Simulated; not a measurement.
**Ti₃Sn: computed properties**

These are results of DFT PBE, scalar-relativistic, plane waves, PAW, not measurements.

Settings: cutoff 420 eV, Γ-centred mesh 6×6×8 on the computed 8-atom cell, Gaussian smearing of 0.10 eV; no spin polarisation.

The structure is relaxed at this level of theory with its symmetry kept. Whether it is the stable form of this composition wasn't checked.

```cif
data_structure
_symmetry_space_group_name_H-M 'P 1'
_symmetry_Int_Tables_number 1
_cell_length_a 5.9170
_cell_length_b 5.9170
_cell_length_c 4.7598
_cell_angle_alpha 90.000
_cell_angle_beta 90.000
_cell_angle_gamma 120.000
_cell_volume 144.32
loop_
_atom_site_label
_atom_site_type_symbol
_atom_site_fract_x
_atom_site_fract_y
_atom_site_fract_z
_atom_site_occupancy
Ti1 Ti 0.16395 0.32790 0.75000 1
Ti2 Ti 0.67210 0.83605 0.75000 1
Ti3 Ti 0.16395 0.83605 0.75000 1
Ti4 Ti 0.83605 0.67210 0.25000 1
Ti5 Ti 0.32790 0.16395 0.25000 1
Ti6 Ti 0.83605 0.16395 0.25000 1
Sn1 Sn 0.66667 0.33333 0.75000 1
Sn2 Sn 0.33333 0.66667 0.25000 1
```

| Item | Value |
| --- | --- |
| Space group | P6_3/mmc (No. 194) |
| Volume per atom | 18.04 Å³ |
| Formation energy from the elements' standard states (uncorrected) | -0.297 eV/atom |
| Kohn–Sham band gap | none (metal) |
| Density of states at the Fermi level | 9.59 states/eV per cell |
| Löwdin character within 0.5 eV of the Fermi level | Ti 3d 91 % |
| Bader charges (e) | Ti (6 in the cell) 0.51, Sn (2 in the cell) -1.53 |

Cost: 1 run of about 2 core-minutes, on Arm Neoverse V2 (shared hosts).